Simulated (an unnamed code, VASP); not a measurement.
Fe: VASP beside the unnamed code

The input INCAR:

```
PREC = Accurate
ENCUT = 520
EDIFF = 1E-7
ISMEAR = 0
SIGMA = 0.05
LREAL = F
LASPH = T
NELM = 60
ALGO = Fast
ISIF = 2
LWAVE = F
LCHARG = F
GGA = PE
NBANDS = 10
```

File KPOINTS:

```
Automatic mesh
0
Gamma
  22 22 22
```

The input POSCAR:

```
Fe
1.0
   -1.4155932729      1.4155932729      1.4155932729
    1.4155932729     -1.4155932729      1.4155932729
    1.4155932729      1.4155932729     -1.4155932729
Fe
1
Direct
    0.0000000000      0.0000000000      0.0000000000
```

Input for the unnamed code:

```yaml
crystal:
  lattice:
    - [-1.4155932729, 1.4155932729, 1.4155932729]
    - [1.4155932729, -1.4155932729, 1.4155932729]
    - [1.4155932729, 1.4155932729, -1.4155932729]
  atoms:
    - { symbol: Fe, position: [0.0, 0.0, 0.0] }
basis:
  ecutwfc: 420
  ecutrho_ratio: 4
kpoints:
  mp_grid: { grid: [22, 22, 22] }
hamiltonian:
  xc: pbe
scf:
  occupations: { method: gaussian, width: 0.05 }
output:
  forces: true
  stress: true
  eigenvalues: true
```

Alike in both runs: task single point; functional PBE; k mesh 22 × 22 × 22; occupations gaussian, width 0.05 eV; no spin polarisation.

|  | VASP | unnamed code |
| --- | --- | --- |
| version | VASP 6.6.1 | unnamed code |
| potentials or method | VASP PAW PBE potentials, release 64 (Fe) | scalar-relativistic, plane waves, PAW |
| plane-wave cutoff (eV) | 520 | 420 |
| valence electrons in the cell | 8 | 16 |

VASP gave:

- gap on the k mesh at the Fermi level (eV): none
- pressure (GPa): -18.0

Question: What did the unnamed code give for the same quantities?

Answer: gap on the k mesh at the Fermi level (eV): none; pressure (GPa): -17.7.

A gap of «none» marks a metal or a gap that the smearing closes. The two sets of potentials don't hold the same shells in valence.

Caveats: so large a pressure means that the cell lies far from this level's equilibrium, or that cutoff or potentials fall short (VASP); the run has no spin polarisation. Spin polarisation is off, so any magnetic state and its effect on volume and gap are missing.

How long it took:

|  | VASP | unnamed code |
| --- | --- | --- |
| wall time | not given | 3.5 s |
| run on | 1 core | 1 thread |
| processor | Intel Xeon 6975P-C (Granite Rapids) | Intel Xeon at 2.7 GHz |
| launch command | `mpirun -np 1 vasp_std > vasp.out` | `dft run input.yaml --threads 1 --pin off --max-ram 2560MiB --backend cpu --events-out ev --progress --plain --runs-dir out` |

Each time is that of a single run on a host shared with other jobs, which can slow it. A run may also have computed things that aren't shown. The unnamed code was a development build. These times show the scale of the cost.
